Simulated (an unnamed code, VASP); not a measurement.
## Two plane-wave programs on CsH

Contents of INCAR:

```
SYSTEM = CsH
PREC = Accurate
ENCUT = 600
EDIFF = 1E-7
ISMEAR = 0
SIGMA = 0.02
LREAL = .False.
LASPH = .True.
NELM = 80
ALGO = Normal
ISIF = 3
LWAVE = .False.
LCHARG = .False.
GGA = PE
IBRION = 2
NSW = 100
EDIFFG = -0.005
```

File KPOINTS:

```
regular mesh
0
Gamma
  8 8 8
  0 0 0
```

File POSCAR:

```
CsH
1.0
    0.0000000000      3.1880000000      3.1880000000
    3.1880000000      0.0000000000      3.1880000000
    3.1880000000      3.1880000000      0.0000000000
Cs H
1 1
Direct
    0.0000000000      0.0000000000      0.0000000000
    0.5000000000      0.5000000000      0.5000000000
```

Input for the unnamed code:

```yaml
crystal:
  lattice:
    - [0.0, 3.188, 3.188]
    - [3.188, 0.0, 3.188]
    - [3.188, 3.188, 0.0]
  atoms:
    - { symbol: Cs, position: [0.0, 0.0, 0.0] }
    - { symbol: H, position: [0.5, 0.5, 0.5] }
basis:
  ecutwfc: 420
kpoints:
  mp_grid: { grid: [8, 8, 8] }
hamiltonian:
  xc: pbe
scf:
  occupations: { method: gaussian, width: 0.02 }
output:
  forces: true
  stress: true
  eigenvalues: true
  write_density: true
  write_potential: true
  elf: true
  volumetric_format: npy
relax:
  adjacent_minimum: "off"
  f_tol: 0.005
  max_steps: 80
  cell: { stress_tol: 0.05 }
```

Alike in both runs: task relaxation of cell and atoms; functional PBE; k mesh 8 × 8 × 8; occupations gaussian, width 0.02 eV; no spin polarisation.

|  | VASP | unnamed code |
| --- | --- | --- |
| version | VASP 6.6.1 | unnamed code |
| potentials or method | VASP PAW PBE potentials, release 64 (Cs_sv, H) | scalar-relativistic, plane waves, PAW |
| plane-wave cutoff (eV) | 600 | 420 |
| valence electrons in the cell | 10 | 10 |

VASP gave:

- gap on the k mesh at the Fermi level, each at its own relaxed structure (eV): 2.35
- relaxed volume (Å³/atom): 33.42
- relaxed cell length with the largest relative difference (Å): 4.555

Question: What did the unnamed code give for the same quantities?

Answer: gap on the k mesh at the Fermi level, each at its own relaxed structure (eV): 2.36; relaxed volume (Å³/atom): 33.28; relaxed cell length with the largest relative difference (Å): 4.549.

Caveats: spin-orbit coupling is left out, which moves the levels of the heavy elements. Zero-point motion and thermal expansion aren't in these numbers. A hybrid or GW would open this gap; PBE tends to underestimate it.

Time and hardware:

|  | unnamed code | VASP |
| --- | --- | --- |
| wall time | 30 s | not given |
| run on | 1 thread | 1 core |
| processor | AMD EPYC 7571 | Intel Xeon Platinum 8488C (Sapphire Rapids) |
| launch command | `dft run input.yaml --threads 1 --pin off --max-ram 2560MiB --backend cpu --events-out ev --progress --plain --runs-dir out` | `mpirun -np 1 vasp_std > vasp.out` |

Each time is that of a single run on a host shared with other jobs, which can slow it. The unnamed code's time covers its whole relaxation, of 4 steps. The unnamed code was a development build. These times show the scale of the cost.
